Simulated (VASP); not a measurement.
# TaN (P6_3/mmc) in VASP: further runs, part 2 of 2

VASP 6.6.1. Earlier steps stand in the parts before.

**3. Single point, LDA+U, collinear spin, antiferromagnetic start**

INCAR reads:

```
SYSTEM = TaN
  PREC = Accurate
  ENCUT = 520
  EDIFF = 1E-6
  ISMEAR = 0
  SIGMA = 0.05
  LREAL = .FALSE.
  LASPH = .TRUE.
  NELM = 80
  ALGO = Fast
  ISIF = 2
  LWAVE = .FALSE.
  LCHARG = .TRUE.
  ISPIN = 2
  MAGMOM = 0.5 -0.5 0 0
  LORBIT = 11
  LMAXMIX = 4
  LDAU = .TRUE.
  LDAUTYPE = 2
  LDAUL = 2 -1
  LDAUU = 6 0
  LDAUJ = 0 0
  LDAUPRINT = 1
  GGA = CA
  LELF = .TRUE.
  LVHAR = .TRUE.
```

KPOINTS reads:

```
Automatic mesh
0
G
  7 7 4
  0 0 0
```

POSCAR reads:

```
TaN
1.0
    3.0480018400      0.0000000000      0.0000000000
   -1.5240009200      2.6396470300      0.0000000000
    0.0000000000      0.0000000000      4.9179997800
Ta N
2 2
Direct
    0.0000000000      0.0000000000      0.0000000000
    0.0000000000      0.0000000000      0.5000000000
    0.3333333333      0.6666666667      0.2500000000
    0.6666666667      0.3333333333      0.7500000000
```

Potentials or basis: VASP PAW LDA potentials, release 64 (Ta_pv, N).

Launch:

```sh
cat potpaw_LDA.64/Ta_pv/POTCAR potpaw_LDA.64/N/POTCAR > POTCAR
mpirun -np 1 vasp_std > vasp.out
```

OUTCAR:

```text
SYSTEM = TaN
   PREC = Accurate
   ENCUT = 520
   EDIFF = 1E-6
   ISMEAR = 0
   LREAL = .FALSE.
   LASPH = .TRUE.
   NELM = 80
   ISIF = 2
   ISPIN = 2
   LORBIT = 11
   GGA = CA

 ion  position               nearest neighbor table
   1  0.000  0.000  0.000-   3 2.15   4 2.15   4 2.15   3 2.15   4 2.15   3 2.15   2 2.46   2 2.46

   2  0.000  0.000  0.500-   3 2.15   4 2.15   4 2.15   3 2.15   4 2.15   3 2.15   1 2.46   1 2.46

   3  0.333  0.667  0.250-   1 2.15   2 2.15   1 2.15   2 2.15   1 2.15   2 2.15
   4  0.667  0.333  0.750-   1 2.15   2 2.15   1 2.15   2 2.15   1 2.15   2 2.15

  LATTYP: Found a hexagonal cell.
 ALAT       =     3.0480018400
 C/A-ratio  =     1.6135160142

  Lattice vectors:

 A1 = (   3.0480018400,   0.0000000000,   0.0000000000)
 A2 = (  -1.5240009200,   2.6396470300,   0.0000000000)
 A3 = (   0.0000000000,   0.0000000000,   4.9179997800)

Analysis of symmetry for initial positions (statically):
=====================================================================
 Subroutine PRICEL returns:
 Original cell was already a primitive cell.

 Routine SETGRP: Setting up the symmetry group for a
 hexagonal supercell.

 Subroutine GETGRP returns: Found 24 space group operations
 (whereof 12 operations were pure point group operations)
 out of a pool of 24 trial point group operations.

The static configuration has the point symmetry D_3d.
 The point group associated with its full space group is D_6h.

Analysis of symmetry for dynamics (positions and initial velocities):
=====================================================================
 Subroutine PRICEL returns:
 Original cell was already a primitive cell.

 Routine SETGRP: Setting up the symmetry group for a
 hexagonal supercell.

 Subroutine GETGRP returns: Found 24 space group operations
 (whereof 12 operations were pure point group operations)
 out of a pool of 24 trial point group operations.

The dynamic configuration has the point symmetry D_3d.
 The point group associated with its full space group is D_6h.

Analysis of structural, dynamic, and magnetic symmetry:
=====================================================================
 Subroutine PRICEL returns:
 Original cell was already a primitive cell.

 Routine SETGRP: Setting up the symmetry group for a
 hexagonal supercell.

 Subroutine GETGRP returns: Found 24 space group operations
 (whereof 12 operations were pure point group operations)
 out of a pool of 24 trial point group operations.

The overall configuration has the point symmetry D_3d.
 The point group associated with its full space group is D_6h.

 Subroutine INISYM returns: Found 24 space group operations
 (whereof 12 operations are pure point group operations),
 and found     1 'primitive' translations

----------------------------------------------------------------------------------------

                                     Primitive cell

[... 183 lines left out ...]

spin component  2

  0.2100 -0.0000  0.0000 -0.0099  0.0000
 -0.0000  0.2488 -0.0000  0.0000 -0.0099
  0.0000 -0.0000  0.3957 -0.0000  0.0000
 -0.0099  0.0000 -0.0000  0.2488 -0.0000
  0.0000 -0.0099  0.0000 -0.0000  0.2100

 occupancies and eigenvectors

  o =  0.2076  v =  0.9724 -0.0000  0.0000  0.2331 -0.0000  0.0000  0.0000  0.0000  0.0000  0.0000      0.0000  0.0000  0.0000  0.0000  0.0000  0.0000  0.0000  0.0000  0.0000  0.0000
  o =  0.2076  v =  0.0000  0.2331 -0.0000  0.0000  0.9724  0.0000  0.0000  0.0000  0.0000  0.0000      0.0000  0.0000  0.0000  0.0000  0.0000  0.0000  0.0000  0.0000  0.0000  0.0000
  o =  0.2076  v =  0.0000  0.0000  0.0000  0.0000  0.0000  0.9724 -0.0000  0.0000  0.2332 -0.0000      0.0000  0.0000  0.0000  0.0000  0.0000  0.0000  0.0000  0.0000  0.0000  0.0000
  o =  0.2076  v =  0.0000  0.0000  0.0000  0.0000  0.0000  0.0000  0.2332 -0.0000  0.0000  0.9724      0.0000  0.0000  0.0000  0.0000  0.0000  0.0000  0.0000  0.0000  0.0000  0.0000
  o =  0.2511  v =  0.2331 -0.0000 -0.0000 -0.9724  0.0000  0.0000  0.0000  0.0000  0.0000  0.0000      0.0000  0.0000  0.0000  0.0000  0.0000  0.0000  0.0000  0.0000  0.0000  0.0000
  o =  0.2511  v =  0.0000  0.9724  0.0000 -0.0000 -0.2331  0.0000  0.0000  0.0000  0.0000  0.0000      0.0000  0.0000  0.0000  0.0000  0.0000  0.0000  0.0000  0.0000  0.0000  0.0000
  o =  0.2511  v =  0.0000  0.0000  0.0000  0.0000  0.0000  0.2332 -0.0000 -0.0000 -0.9724  0.0000      0.0000  0.0000  0.0000  0.0000  0.0000  0.0000  0.0000  0.0000  0.0000  0.0000
  o =  0.2511  v =  0.0000  0.0000  0.0000  0.0000  0.0000  0.0000  0.9724  0.0000 -0.0000 -0.2332      0.0000  0.0000  0.0000  0.0000  0.0000  0.0000  0.0000  0.0000  0.0000  0.0000
  o =  0.3956  v = -0.0000  0.0000 -1.0000  0.0000 -0.0000  0.0000  0.0000  0.0000  0.0000  0.0000      0.0000  0.0000  0.0000  0.0000  0.0000  0.0000  0.0000  0.0000  0.0000  0.0000
  o =  0.3957  v =  0.0000  0.0000  0.0000  0.0000  0.0000 -0.0000  0.0000 -1.0000  0.0000 -0.0000      0.0000  0.0000  0.0000  0.0000  0.0000  0.0000  0.0000  0.0000  0.0000  0.0000

 number of electron      32.0000002 magnetization      -0.0000000

 Free energy of the ion-electron system (eV)
  ---------------------------------------------------
  ext. energy  EPLUGINS =         0.00000000
  ---------------------------------------------------
  free energy    TOTEN  =       -34.68901613 eV

  energy without entropy =      -34.68732683  energy(sigma->0) =      -34.68817148

 E-fermi :  10.5785     XC(G=0): -13.9864

 val. band max:       10.5710362796   @ k =   0.4286   0.1429   0.2500
 cond. band min:      10.7596071718   @ k =   0.0000   0.0000   0.5000
 fundamental gap:      0.1885708922
 Fermi energy:        10.5784760362

 spin component 1

 k-point     1 :       0.0000    0.0000    0.0000
  band No.  band energies     occupation
      1     -27.5468      1.00000
      2     -25.7945      1.00000
      3     -25.7945      1.00000
      4     -25.4212      1.00000
      5     -25.4212      1.00000
      6     -24.5187      1.00000
[... 528 lines left out ...]
      6     -25.9695      1.00000
[... 12 lines left out ...]
     19      13.3937      0.00000
     20      13.3938      0.00000
 Fermi energy:        10.5784760362

 spin component 2

 k-point     1 :       0.0000    0.0000    0.0000
  band No.  band energies     occupation
      1     -27.5468      1.00000
      2     -25.7945      1.00000
      3     -25.7945      1.00000
      4     -25.4212      1.00000
      5     -25.4212      1.00000
      6     -24.5187      1.00000
[... 541 lines left out ...]
     19      13.3937      0.00000
     20      13.3938      0.00000

------------------------ aborting loop because EDIFF is reached ----------------------------------------

  FORCE on cell =-STRESS in cart. coord.  units (eV):
  Direction    XX          YY          ZZ          XY          YZ          ZX
  --------------------------------------------------------------------------------------
  -------------------------------------------------------------------------------------
  Total        8.7731064      8.7731064     31.2015951      0.0000000      0.0000000     -0.0000000
  in kB      355.2338888    355.2338903   1263.3910368      0.0000000      0.0000000     -0.0000000
  external PRESSURE =     657.9529386 kB  Pullay stress =       0.0000000 kB

 VOLUME and BASIS-vectors are now :
 -----------------------------------------------------------------------------
  energy-cutoff  :      520.00
  volume of cell :       39.57
      direct lattice vectors                 reciprocal lattice vectors
     3.048001840  0.000000000  0.000000000     0.328083791  0.189419265  0.000000000
    -1.524000920  2.639647030  0.000000000     0.000000000  0.378838530  0.000000000
     0.000000000  0.000000000  4.917999780     0.000000000  0.000000000  0.203334698

 POSITION                                       TOTAL-FORCE (eV/Angst)
 -----------------------------------------------------------------------------------
      0.00000      0.00000      0.00000        -0.000000      0.000000      0.000000
      0.00000      0.00000      2.45900        -0.000000      0.000000      0.000000
     -0.00000      1.75976      1.22950         0.000000      0.000000     -0.000000
      1.52400      0.87988      3.68850        -0.000000     -0.000000      0.000000
 -----------------------------------------------------------------------------------
    total drift:                               -0.000000      0.000000      0.000000

  FREE ENERGIE OF THE ION-ELECTRON SYSTEM (eV)
  ---------------------------------------------------
  free  energy   TOTEN  =       -34.6890161273 eV

  energy  without entropy=      -34.6873268332  energy(sigma->0) =      -34.68817148

 total charge

# of ion       s       p       d       tot
------------------------------------------
    1        0.346   6.318   2.570   9.233
    2        0.346   6.318   2.570   9.233
    3        1.226   2.597   0.000   3.823
    4        1.226   2.597   0.000   3.823
--------------------------------------------------
tot          3.144  17.830   5.140  26.114

 magnetization (x)

# of ion       s       p       d       tot
------------------------------------------
    1        0.000  -0.000   0.000   0.000
    2       -0.000   0.000  -0.000  -0.000
    3        0.000   0.000   0.000   0.000
    4        0.000   0.000   0.000   0.000
--------------------------------------------------
tot          0.000   0.000   0.000   0.000
```

Wall time 25 s (1 thread of Intel Xeon Platinum 8488C (Sapphire Rapids), shared host); peak memory 0.16 GiB.

What came out:

* Free energy: -34.6890 eV
* Pressure: 65.8 GPa
* Band gap on the k mesh: none (metal or under the smearing width)
* Net moment: 0.00 μB per cell
* Valence electrons inside the program's atomic spheres: Ta 9.23; N 3.82

Levels at points of the mesh, in eV from the Fermi level:
Spin up:
```
           k point  band 13  band 14  band 15  band 16  band 17  band 18  band 19  band 20
(0.00, 0.00, 0.00)    -4.06    -4.06    -4.05    -1.67    -1.67    -0.30    -0.30     2.35
(0.00, 0.00, 0.50)    -6.48    -6.48    -0.45    -0.45     0.18     0.18     0.18     0.18
```
Spin down:
| k point | band 14 | band 15 | band 16 | band 17 | band 18 | band 19 |
| --- | --- | --- | --- | --- | --- | --- |
| (0.00, 0.00, 0.00) | -4.06 | -4.05 | -1.67 | -1.67 | -0.30 | -0.30 |
| (0.00, 0.00, 0.50) | -6.48 | -0.45 | -0.45 | 0.18 | 0.18 | 0.18 |

Eigenvalues of the final occupation matrices:
| site | spin | trace | eigenvalues |
| --- | --- | --- | --- |
| site 1 d | 1 | 1.31 | 0.21 0.21 0.25 0.25 0.40 |
| site 1 d | 2 | 1.31 | 0.21 0.21 0.25 0.25 0.40 |
| site 2 d | 1 | 1.31 | 0.21 0.21 0.25 0.25 0.40 |
| site 2 d | 2 | 1.31 | 0.21 0.21 0.25 0.25 0.40 |

Caveat: the pressure on the cell as given is tens of GPa.
